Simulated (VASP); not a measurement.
Crystal: HgSe.

```
Hg Se
1.0
     0.00000    3.03600    3.03600
     3.03600    0.00000    3.03600
     3.03600    3.03600    0.00000
Hg Se
1 1
Direct
  0.00000 0.00000 0.00000
  0.75000 0.75000 0.75000
```

Base run:

* Program: VASP 6.6.1
* Functional: PBE
* Potentials or basis: VASP PAW PBE potentials, release 64 (Hg, Se)
* Cutoff: 520 eV
* k mesh: 8 × 8 × 8
* Occupations: fermi-dirac, width 0.01 eV
* Spin: no spin polarisation

Its results: pressure 5.2 GPa.

Question: The run is repeated on the same cell with these changes: spin from no spin polarisation to non-collinear spin, zero start, spin-orbit coupling; further incar settings from ALGO = Normal; EDIFF = 1e-06; NBANDS = 16 to ALGO = Fast; EDIFF = 1e-07; NBANDS = 30. What comes out?

Answer: Pressure 4.8 GPa; net moment 0.00 μB per cell.

Timing: of two timed runs behind this (inputs of 2 atoms), the shorter took 8.3 s of wall time and the longer 2.1 min, on one MPI rank of Intel Xeon 6975P-C (Granite Rapids) or Intel Xeon Platinum 8488C (Sapphire Rapids). The hosts were shared with other jobs.
